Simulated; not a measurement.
# HCl: consecutive steps of a trajectory

Computed with DFT PBE+D3(BJ), scalar-relativistic, plane waves, PAW. Settings: plane waves to 420 eV, k-mesh 2×2×2 (shifted by 0.5, 0.5, 0.5 steps), Fermi–Dirac smearing 0.22 eV. The mesh is coarse. No spin polarisation.

16 atoms, starting at 1.10 times the perfect crystal's volume (space group Cmc2_1, the cell as given, not relaxed at this level); constant energy, velocities drawn at 2600 K, fixed cell; 30 steps of 2 fs. The run is short and not equilibrated. The time step is too long for these atoms, so the motion is inaccurate.

Positions in Å, velocities in 0.01 Å/fs, forces in eV/Å; dE is the potential energy from the first frame shown.

```xyz
16
Lattice="0.0000 5.2161 5.5464 0.0000 5.2161 -5.5464 -6.0130 -5.2161 0.0000" Properties=species:S:1:pos:R:3:v100:R:3:forces:R:3 pbc="T T T" time_fs=20.00 dE_eV=0.0000 T_K=1672
H    -5.6526    0.1757   -0.9293    1.2571   -1.8863   -0.6147   -0.7692    2.3053    1.7567
H    -3.1443    4.3130   -1.4870   -0.2733    4.5304    1.8612    0.1040   -0.8943    2.4847
H     0.8402    5.5394    4.7683    2.5661   -0.2558    1.9664   -1.4550    1.7442    1.6537
H    -2.6024    2.6884    5.2989    0.7105    1.1526    2.4048   -0.8186    2.2167    0.0300
H     0.3124    5.3167    2.4561   -1.2996   -5.8230    3.0619   -0.4444   -1.2072    0.0158
H    -2.0345    1.8918    2.7037   -5.0484   -7.7358    6.1471   -1.9350   -0.9655    0.1302
H    -5.4201   -1.1503   -3.7420   -0.2673   -5.8192    6.6167   -0.0030    0.1124    0.0430
H    -2.9090    2.3402   -3.5523   -0.1275   -1.3519    3.3142   -0.0475    1.3368   -1.4627
Cl    0.1186    1.2912    0.0129    0.6276   -0.1036    0.0693    1.3805   -1.8379   -1.4142
Cl   -3.0781   -1.2095   -0.1453   -0.3054    0.3662   -0.6906    0.9179   -2.2581   -0.0029
Cl    0.0276    6.5430   -0.0381    0.1336    0.1047   -0.1840    0.6306   -2.4282   -1.9075
Cl   -3.1212    3.8107   -0.1475   -0.5744   -0.4343   -0.8144   -0.0409    1.1082   -2.2682
Cl    0.1239    4.0243    2.7746    0.6834    0.8088   -0.0270    0.3214    1.1840   -0.1474
Cl   -3.2896    1.2956    2.7963   -1.0920    0.1372    0.0550    2.1822    0.9019   -0.1976
Cl    0.0246    3.5820   -2.6803    0.2099   -1.5214    0.2766   -0.0048    0.2004   -0.0048
Cl   -2.9297    1.5200   -2.6286    0.3879    1.1312    0.6112   -0.0183   -1.5189    1.2913
16
Lattice="0.0000 5.2161 5.5464 0.0000 5.2161 -5.5464 -6.0130 -5.2161 0.0000" Properties=species:S:1:pos:R:3:v100:R:3:forces:R:3 pbc="T T T" time_fs=22.00 dE_eV=0.2699 T_K=1584
H    -5.6422    0.1821   -0.9080   -0.2079    2.4860    2.6754   -0.7613    2.2625    1.6806
H    -3.1477    4.3865   -1.4022   -0.1037    3.0042    5.6853    0.0732   -0.7001    1.5102
H     0.8637    5.5677    4.8393    0.0771    2.6650    4.7130   -1.1452    1.3071    1.2156
H    -2.6039    2.7539    5.3476   -0.5511    4.4908    2.3468   -0.4994    1.2706   -0.0907
H     0.2779    5.1771    2.5177   -1.3997   -2.4518    1.8513    0.3398    4.7294   -1.2806
H    -2.1726    1.7186    2.8291   -4.2365   -7.7353    6.3375    2.7835    0.9662    0.0687
H    -5.4255   -1.2645   -3.6088    2.4026   -3.6930    2.2335    2.7923    2.1089   -4.6222
H    -2.9124    2.3388   -3.5140   -0.2273    2.1463   -0.5336   -0.0567    2.3178   -2.5571
Cl    0.1319    1.2881    0.0135    0.6942   -0.1910    0.0048    1.0643   -1.3765   -0.9533
Cl   -3.0837   -1.2034   -0.1591   -0.2640    0.2696   -0.6874    0.6021   -1.2921    0.1175
Cl    0.0306    6.5438   -0.0428    0.1677   -0.0261   -0.2857    0.6215   -2.3756   -1.8300
Cl   -3.1327    3.8026   -0.1650   -0.5755   -0.3793   -0.9111    0.0037    0.9149   -1.2847
Cl    0.1377    4.0411    2.7740    0.6788    0.7110    0.0008   -0.4878   -4.7780    1.1674
Cl   -3.3103    1.2989    2.7973   -1.1008    0.1339    0.0456   -2.5072   -1.0224   -0.1492
Cl    0.0288    3.5516   -2.6748    0.1333   -1.5649    0.4024   -2.8089   -1.7977    4.6298
Cl   -2.9219    1.5418   -2.6157    0.3870    1.0209    0.7110   -0.0139   -2.5350    2.3780
16
Lattice="0.0000 5.2161 5.5464 0.0000 5.2161 -5.5464 -6.0130 -5.2161 0.0000" Properties=species:S:1:pos:R:3:v100:R:3:forces:R:3 pbc="T T T" time_fs=24.00 dE_eV=-0.5093 T_K=1846
H    -5.6609    0.2751   -0.8223   -1.2325    5.4379    4.8474   -0.3090    0.8208    0.5881
H    -3.1484    4.4331   -1.2595   -0.0233    3.0197    5.9049    0.0109    0.7164   -1.2809
H     0.8433    5.6460    4.9568   -0.4222    3.0840    5.4055    0.6236   -0.8695   -0.4923
H    -2.6244    2.8680    5.3928   -0.4039    4.1287    2.1244    0.6532   -1.6489   -0.1418
H     0.2564    5.2186    2.5302   -0.9795    5.4952   -0.2435    0.0993    3.5730   -0.9079
H    -2.2040    1.5824    2.9572    2.8975   -5.7283    6.9990    4.6695    1.1305    0.6223
H    -5.3240   -1.2980   -3.6526    5.7756   -1.1515   -3.1915    0.7316    0.5463   -1.0454
H    -2.9181    2.4261   -3.5736   -0.3721    4.2383   -2.7312   -0.0946   -0.1321    0.2612
Cl    0.1464    1.2835    0.0131    0.7038   -0.2060   -0.0012   -0.7086    0.8272    0.7330
Cl   -3.0887   -1.1987   -0.1728   -0.2624    0.2786   -0.6800   -0.5417    1.6241    0.1569
Cl    0.0343    6.5420   -0.0495    0.1896   -0.1153   -0.3546    0.1855   -0.9002   -0.7010
Cl   -3.1442    3.7955   -0.1839   -0.5739   -0.3688   -0.9038    0.0544   -0.5295    1.5528
Cl    0.1510    4.0527    2.7746    0.6577    0.4814    0.0545   -0.2877   -3.6583    0.8073
Cl   -3.3337    1.3010    2.7981   -1.2871    0.0747    0.0226   -4.3362   -1.1518   -0.6941
Cl    0.0300    3.5194   -2.6642    0.0363   -1.6207    0.5553   -0.7557   -0.2533    0.9879
Cl   -2.9142    1.5608   -2.6002    0.3868    0.9493    0.7636    0.0057   -0.0946   -0.4463
16
Lattice="0.0000 5.2161 5.5464 0.0000 5.2161 -5.5464 -6.0130 -5.2161 0.0000" Properties=species:S:1:pos:R:3:v100:R:3:forces:R:3 pbc="T T T" time_fs=26.00 dE_eV=0.1942 T_K=1634
H    -5.6915    0.3996   -0.7141   -0.3196    2.1876    2.5566    1.2627   -4.2165   -2.9815
H    -3.1487    4.5072   -1.1660   -0.0213    5.6296    1.9992   -0.0089    2.0102   -2.7994
H     0.8468    5.6910    5.0555    2.9013   -1.0294    2.9316    2.8485   -3.4278   -2.0923
H    -2.6200    2.9190    5.4326    1.4491   -0.3230    1.9786    1.2827   -3.0019   -0.0105
H     0.2387    5.3969    2.5079   -1.1951    7.2592   -0.8918   -0.3246   -1.7299    0.2305
H    -2.0566    1.4895    3.1091    6.0335   -4.8415    7.2136   -1.3931   -0.2040   -0.3982
H    -5.1945   -1.3106   -3.7365    5.2640   -1.1767   -2.4663   -1.2659   -0.5725    1.8027
H    -2.9273    2.5083   -3.6232   -0.5425    2.7951   -0.8435   -0.0834   -1.3755    1.7109
Cl    0.1601    1.2799    0.0135    0.6044   -0.0911    0.0819   -2.9450    3.3945    2.3179
Cl   -3.0942   -1.1922   -0.1863   -0.3088    0.4035   -0.6751   -1.1617    2.9656    0.0229
Cl    0.0382    6.5392   -0.0570    0.1572   -0.0266   -0.2954   -1.3766    4.1578    2.8793
Cl   -3.1557    3.7879   -0.2011   -0.5713   -0.4327   -0.7765    0.0404   -1.8192    3.1252
Cl    0.1640    4.0604    2.7762    0.6523    0.4257    0.0679    0.0872    1.6145   -0.3164
Cl   -3.3618    1.3019    2.7982   -1.3558    0.0490    0.0133    1.8110    0.2052    0.3518
Cl    0.0303    3.4868   -2.6526    0.0499   -1.6043    0.5298    1.2542    0.8559   -1.9245
Cl   -2.9065    1.5797   -2.5852    0.3862    0.9779    0.6992   -0.0276    1.1437   -1.9184
16
Lattice="0.0000 5.2161 5.5464 0.0000 5.2161 -5.5464 -6.0130 -5.2161 0.0000" Properties=species:S:1:pos:R:3:v100:R:3:forces:R:3 pbc="T T T" time_fs=28.00 dE_eV=0.3498 T_K=1480
H    -5.6737    0.3626   -0.7200    1.7026   -4.5607   -2.1152    0.8499   -2.8336   -1.8993
H    -3.1493    4.6583   -1.1796   -0.0720    7.4226   -0.6582   -0.0441   -0.1370    0.0232
H     0.9593    5.6048    5.0740    5.6822   -4.4996    0.8876    0.0568   -0.1976   -0.0431
H    -2.5665    2.8551    5.4720    2.5833   -2.9873    1.7620   -0.0978    0.2185   -0.2158
H     0.2086    5.5090    2.4945   -1.7912    2.6118   -0.1661   -0.2983   -3.1248    0.5276
H    -1.9626    1.3887    3.2458    1.7101   -5.1807    5.8007   -3.1224   -0.1504   -1.0775
H    -5.1134   -1.3451   -3.7513    2.3572   -2.4268    1.4777   -1.7707   -0.7334    2.3175
H    -2.9398    2.5379   -3.6074   -0.6906    0.1236    2.4733   -0.0712   -1.4155    1.7541
Cl    0.1706    1.2799    0.0164    0.5190    0.0054    0.1533   -0.1927    0.1512    0.3060
Cl   -3.1010   -1.1826   -0.1998   -0.3341    0.4775   -0.6679    0.2320   -0.2478    0.2392
Cl    0.0406    6.5409   -0.0613    0.0928    0.1618   -0.1689   -0.9891    2.7648    1.7659
Cl   -3.1671    3.7782   -0.2150   -0.5691   -0.4717   -0.6831    0.0418    0.3878    0.3040
Cl    0.1771    4.0698    2.7774    0.6553    0.5511    0.0427    0.0259    2.9923   -0.6080
Cl   -3.3879    1.3030    2.7987   -1.2071    0.0582    0.0524    3.6493    0.1357    1.0842
Cl    0.0320    3.4552   -2.6430    0.1325   -1.5528    0.4100    1.7798    1.0376   -2.4777
Cl   -2.8988    1.5999   -2.5722    0.3841    1.0404    0.5926   -0.0494    1.1523   -2.0003
16
Lattice="0.0000 5.2161 5.5464 0.0000 5.2161 -5.5464 -6.0130 -5.2161 0.0000" Properties=species:S:1:pos:R:3:v100:R:3:forces:R:3 pbc="T T T" time_fs=30.00 dE_eV=0.4876 T_K=1453
H    -5.6234    0.2172   -0.7987    2.0665   -6.0034   -3.0638   -0.4697    1.3262    0.9081
H    -3.1515    4.8041   -1.1923   -0.2007    5.7476    0.6235   -0.0903   -1.6126    1.3158
H     1.0740    5.5111    5.0910    4.2065   -3.1941    1.6886   -1.5982    1.5612    0.8798
H    -2.5167    2.7995    5.5031    1.6183   -0.9292    1.1567   -0.9104    1.9316   -0.4166
H     0.1670    5.5014    2.5013   -2.2392   -3.1757    0.8173   -0.1697   -2.9215    0.4998
H    -1.9882    1.2822    3.3411   -4.2811   -5.1761    3.4810   -3.1364    0.1552   -1.3458
H    -5.1002   -1.4076   -3.6774   -0.7519   -3.6110    5.4102   -1.4773   -0.5036    1.7906
H    -2.9550    2.5132   -3.5243   -0.8689   -1.5271    4.6380   -0.1151   -0.3090    0.5073
Cl    0.1809    1.2801    0.0196    0.5529   -0.0357    0.1465    1.4369   -1.6597   -0.5532
Cl   -3.1076   -1.1731   -0.2130   -0.2991    0.4182   -0.6493    1.0532   -1.9291    0.4466
Cl    0.0419    6.5457   -0.0637    0.0737    0.1979   -0.1506    0.2864   -1.4371   -1.0930
Cl   -3.1784    3.7690   -0.2285   -0.5667   -0.4074   -0.7036    0.0467    1.9740   -1.0564
Cl    0.1902    4.0824    2.7779    0.6527    0.7076    0.0104   -0.1248    2.7575   -0.5787
Cl   -3.4101    1.3042    2.8003   -1.0048    0.0566    0.1204    3.7854   -0.1946    1.4162
Cl    0.0356    3.4247   -2.6362    0.2213   -1.5007    0.2901    1.4822    0.8761   -1.9279
Cl   -2.8911    1.6214   -2.5615    0.3828    1.0714    0.5166    0.0011   -0.0144   -0.7926
16
Lattice="0.0000 5.2161 5.5464 0.0000 5.2161 -5.5464 -6.0130 -5.2161 0.0000" Properties=species:S:1:pos:R:3:v100:R:3:forces:R:3 pbc="T T T" time_fs=32.00 dE_eV=0.4180 T_K=1457
H    -5.5910    0.1225   -0.8426    0.8179   -2.4158   -0.6989   -0.8346    2.4213    1.5621
H    -3.1573    4.8882   -1.1546   -0.3965    2.2184    3.2666   -0.1142   -2.0743    1.4454
H     1.1276    5.4771    5.1416    0.8668    0.0364    3.4196   -1.8908    1.8137    0.9286
H    -2.5017    2.8179    5.5182   -0.1660    2.7882    0.3383   -0.9538    1.9520   -0.4385
H     0.1190    5.3819    2.5272   -2.5416   -6.5087    1.3469   -0.1462   -0.5600    0.0534
H    -2.1339    1.1817    3.3850   -9.3440   -4.6527    1.0277   -2.1517    0.3917   -1.2168
H    -5.1435   -1.4895   -3.5349   -1.6611   -3.7379    6.6008    0.5276    0.3711   -0.5471
H    -2.9745    2.4768   -3.4218   -1.3296    0.2695    3.0844   -0.3662    2.1860   -2.1304
Cl    0.1927    1.2785    0.0222    0.6388   -0.1341    0.1164    1.7190   -1.9580   -0.5522
Cl   -3.1130   -1.1658   -0.2258   -0.2405    0.3135   -0.6243    1.0975   -1.9203    0.4700
Cl    0.0435    6.5488   -0.0673    0.0990    0.0889   -0.2282    0.6408   -2.5698   -1.7575
Cl   -3.1897    3.7619   -0.2431   -0.5640   -0.2862   -0.7648    0.0500    2.4758   -1.1896
Cl    0.2032    4.0981    2.7778    0.6451    0.7926   -0.0089   -0.1543    0.3623   -0.1322
Cl   -3.4281    1.3052    2.8035   -0.8238    0.0406    0.1930    2.8632   -0.3953    1.2509
Cl    0.0408    3.3952   -2.6314    0.2467   -1.4748    0.2499   -0.5467    0.0766    0.4508
Cl   -2.8835    1.6428   -2.5516    0.3899    1.0009    0.5441    0.2606   -2.5728    1.8029
```

Q: What is the next frame?

A:
```xyz
16
Lattice="0.0000 5.2161 5.5464 0.0000 5.2161 -5.5464 -6.0130 -5.2161 0.0000" Properties=species:S:1:pos:R:3:v100:R:3:forces:R:3 pbc="T T T" time_fs=34.00 dE_eV=0.5421 T_K=1436
H    -5.5906    0.1205   -0.8266   -0.7819    2.2334    2.2383   -0.8366    2.4358    1.5064
H    -3.1674    4.8929   -1.0616   -0.5904   -1.4163    5.6272   -0.0884   -1.7229    1.0207
H     1.1087    5.5125    5.2278   -2.1833    2.8847    4.8237   -1.2956    1.1617    0.5381
H    -2.5233    2.9111    5.5166   -1.2372    5.0010   -0.2716   -0.1652    0.3597   -0.1986
H     0.0654    5.2410    2.5552   -3.5085   -1.7642    0.3154   -0.8639    5.5167   -1.1311
H    -2.3620    1.0961    3.3822   -9.7288   -4.3660    0.4189    1.7502   -0.0922    0.5810
H    -5.1666   -1.5572   -3.4133    2.5979   -1.8620    2.4192    3.9219    1.5887   -3.8215
H    -3.0081    2.5240   -3.4009   -2.0386    3.9744   -0.4331   -0.3745    1.6846   -1.5444
Cl    0.2064    1.2747    0.0243    0.7154   -0.2225    0.0971    1.0967   -1.2888   -0.1582
Cl   -3.1172   -1.1606   -0.2380   -0.2021    0.2523   -0.6054    0.3164   -0.3269    0.2270
Cl    0.0458    6.5492   -0.0729    0.1344   -0.0511   -0.3212    0.6629   -2.5728   -1.6594
Cl   -3.2010    3.7576   -0.2591   -0.5610   -0.1631   -0.8141    0.0619    2.0479   -0.6248
Cl    0.2160    4.1141    2.7775    0.6564    0.6466    0.0162    0.5708   -5.7249    1.0534
Cl   -3.4430    1.3058    2.8080   -0.7746    0.0344    0.2088   -1.0572    0.1683   -0.6704
Cl    0.0455    3.3657   -2.6262    0.1239   -1.5029    0.3631   -3.9656   -1.1112    3.7100
Cl   -2.8755    1.6614   -2.5397    0.4043    0.8731    0.6250    0.2662   -2.1238    1.1717
```

Wall times with 16 atoms in the input: PBE+D3(BJ) single point, 0.71 s; PBE+D3(BJ) dynamics run, 28 s. They ran on 4 threads (processor not recorded). Launch command: `dft run input.yaml --threads 4 --pin off --max-ram 5120MiB --backend cpu --events-out ev --progress --plain --runs-dir out`. The times give a sense of scale, and aren't a controlled comparison. The program was a development build.
